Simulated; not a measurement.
Na3YCl6: ²³Na NMR of the central transition

Cell: a measured structure from the Crystallography Open Database (COD), its atoms then relaxed with PBE in this cell.

Space group P2_1/c (No. 14); a = 6.8558, b = 7.2550, c = 12.1574 Å, β = 123.45°.

```csv
site,Wyckoff,site symmetry,x,y,z
Na1,4e,1,0.2876,0.5791,0.7600
Na5,2b,-1,0.5000,0.0000,0.0000
Y,2c,-1,0.0000,0.5000,0.0000
Cl9,4e,1,0.9036,0.4333,0.7603
Cl13,4e,1,0.2505,0.1942,0.0806
Cl17,4e,1,0.3811,0.6801,0.0658
```

One atom of each set is listed.

Level of theory: DFT, PBE, plane waves and PAW, scalar-relativistic, 420 eV cutoff, Γ-centred 5×4×3 k-points, Fermi–Dirac smearing 0.02 eV.

²³Na has I = 3/2 and Q = 104.0 mb (Pyykkö 2018); at 7.05 T its Larmor frequency is ν₀ = 79.4 MHz. Only the quadrupole interaction is simulated: positions count from each site's isotropic chemical shift, and J coupling is left out, as are shift anisotropy and dipolar coupling, which fast spinning averages.

(1) Give C_Q, η, the quadrupolar product P_Q = |C_Q|(1 + η²/3)^½, the second-order isotropic shift and the breadth of the pattern (fast magic-angle spinning) for each Na site.

## Answers

(1) 

```json
{"site": "Na1", "first shell": "7 Cl at 2.81–3.48 Å; also 1 Cl at 3.82 Å", "C_Q (MHz)": "-1.34", "η": "0.65", "P_Q (MHz)": "1.44", "δ_QIS (ppm)": "-8.16", "breadth (kHz)": "1.50"}
{"site": "Na5", "first shell": "6 Cl at 2.72–2.87 Å", "C_Q (MHz)": "0.878", "η": "0.51", "P_Q (MHz)": "0.916", "δ_QIS (ppm)": "-3.32", "breadth (kHz)": "0.613"}
```

δ_QIS = −(ν_Q²/30ν₀²)[I(I+1) − 3/4](1 + η²/3) × 10⁶ ppm with ν_Q = 3|C_Q|/[2I(2I−1)]; it falls as 1/B₀² in ppm, and the breadth as 1/B₀ in kHz.

Timing: a run of the calculation behind this (20 atoms in its input) took 4.2 min of wall time on one thread of Arm Neoverse V2. Launch command: `dft run input.yaml --threads 1 --pin off --max-ram 3072MiB --backend cpu --events-out ev --progress --plain --runs-dir out`. The host was shared with other jobs. The program was a development build.
